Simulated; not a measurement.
# Response of LaAg to small distortions

```
CELL_PARAMETERS angstrom
3.76000 0.00000 0.00000
0.00000 3.76000 0.00000
0.00000 0.00000 3.76000
ATOMIC_POSITIONS crystal
La 0.50000 0.50000 0.50000
Ag 0.00000 0.00000 0.00000
```

Atom numbers follow the list: La1, Ag2.

The cell is COD entry 9008798, as deposited and not checked against the literature; nothing was relaxed.

Spin–orbit coupling is left out, though it moves levels of the heavy atoms by tenths of an eV or more.

The calculation used DFT, PBE, all-electron LAPW, scalar-relativistic.

Numerical set-up: a Γ-centred 9×9×9 k mesh, Fermi–Dirac smearing of 0.08 eV, basis error target 0.25 meV/atom, no spin polarisation.

The unchanged cell is at 3.26 GPa.

In a metal, stresses and small energies carry noise from the k mesh.

x, y and z are the Cartesian axes of the cell as listed; fractional coordinates follow a strain, and an engineering shear is twice the off-diagonal strain component.

**Question.** One change gave: energy change under 1 meV/atom; stress change (xx, yy, zz, yz, xz, xy) -0.11, -0.11, 0.18, 0.00, 0.00, 0.00 GPa, compression positive. Which change was it?
A. z strained by -1 % at fixed volume
B. z strained by +1 % at fixed volume
C. atom 2 (Ag) moved by (0.0500, 0.0000, 0.0000) Å

**Answer.** A. For z strained by +1 % at fixed volume: energy change under 1 meV/atom; stress change (xx, yy, zz, yz, xz, xy) 0.09, 0.09, -0.21, 0.00, 0.00, 0.00 GPa, compression positive. For atom 2 (Ag) moved by (0.0500, 0.0000, 0.0000) Å: energy change +2 meV/atom; stress change (xx, yy, zz, yz, xz, xy) 0.01, 0.04, 0.04, 0.00, 0.00, 0.00 GPa, compression positive; change of the force on Ag2 (-0.129, 0.000, 0.000) eV/Å.

**Question.** What force constant does this one finite step give for Ag2 along its displacement (all its periodic images move with it)?

**Answer.** k = −ΔF·u/|u|² = 2.59 eV/Å², so the force pulls the atom back.

Timing: 4 timed runs behind this (inputs of 2 atoms) took 20 to 33 s of wall time each, on one thread (processor not recorded). The program was a development build.
